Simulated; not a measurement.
A relaxation computed with an electronic-structure code, from input to last step.

```yaml
crystal:
  lattice:
    - [2.7784054294, 0.0, 0.0]
    - [0.0, 2.7784054294, 0.0]
    - [0.0, 0.0, 7.51340341]
  atoms:
    - { symbol: Al, position: [0.0, 0.0, 0.5] }
    - { symbol: Al, position: [0.5, 0.5, 0.22611551] }
    - { symbol: Al, position: [0.5, 0.5, 0.77388449] }
    - { symbol: Cu, position: [0.0, 0.0, 0.0] }
basis:
  ecutwfc: 420
kpoints:
  mp_grid: { grid: [16, 16, 6] }
hamiltonian:
  xc: pbe
scf:
  occupations: { method: gaussian, width: 0.1 }
output:
  forces: true
  stress: true
  eigenvalues: true
relax:
  adjacent_minimum: "off"
  f_tol: 0.01
  max_steps: 40
```

```bash
dft run input.yaml --threads 1 --pin off --max-ram 2560MiB --backend cpu --events-out ev --progress --plain --runs-dir out
```

These are results of DFT PBE, scalar-relativistic, plane waves, PAW, not measurements.

Of 3 frames 3 are shown, positions in Å and forces in eV/Å; the SCF threshold varies from step to step.

```xyz
4
Lattice="2.7784 0.0000 0.0000 0.0000 2.7784 0.0000 0.0000 0.0000 7.5134" Properties=species:S:1:pos:R:3:forces:R:3 pbc="T T T" step=1 free_energy_over_end_meV_per_atom=0.25
Al    0.0000    0.0000    3.7567    0.0000    0.0000    0.0000
Al    1.3892    1.3892    1.6989    0.0000    0.0000   -0.0787
Al    1.3892    1.3892    5.8145    0.0000    0.0000    0.0787
Cu    0.0000    0.0000    0.0000    0.0000    0.0000    0.0000
4
Lattice="2.7784 0.0000 0.0000 0.0000 2.7784 0.0000 0.0000 0.0000 7.5134" Properties=species:S:1:pos:R:3:forces:R:3 pbc="T T T" step=2 free_energy_over_end_meV_per_atom=0.03
Al    0.0000    0.0000    3.7567    0.0000    0.0000    0.0000
Al    1.3892    1.3892    1.6906    0.0000    0.0000   -0.0284
Al    1.3892    1.3892    5.8228    0.0000    0.0000    0.0284
Cu    0.0000    0.0000    0.0000    0.0000    0.0000    0.0000
4
Lattice="2.7784 0.0000 0.0000 0.0000 2.7784 0.0000 0.0000 0.0000 7.5134" Properties=species:S:1:pos:R:3:forces:R:3 pbc="T T T" step=3 free_energy_over_end_meV_per_atom=0.00
Al    0.0000    0.0000    3.7567    0.0000    0.0000    0.0000
Al    1.3892    1.3892    1.6860    0.0000    0.0000    0.0007
Al    1.3892    1.3892    5.8274    0.0000    0.0000   -0.0007
Cu    0.0000    0.0000    0.0000    0.0000    0.0000    0.0000
```

The run took 14 s on 1 thread of Intel(R) Xeon(R) 6975P-C (Granite Rapids), on a shared host, peak memory 0.49 GiB.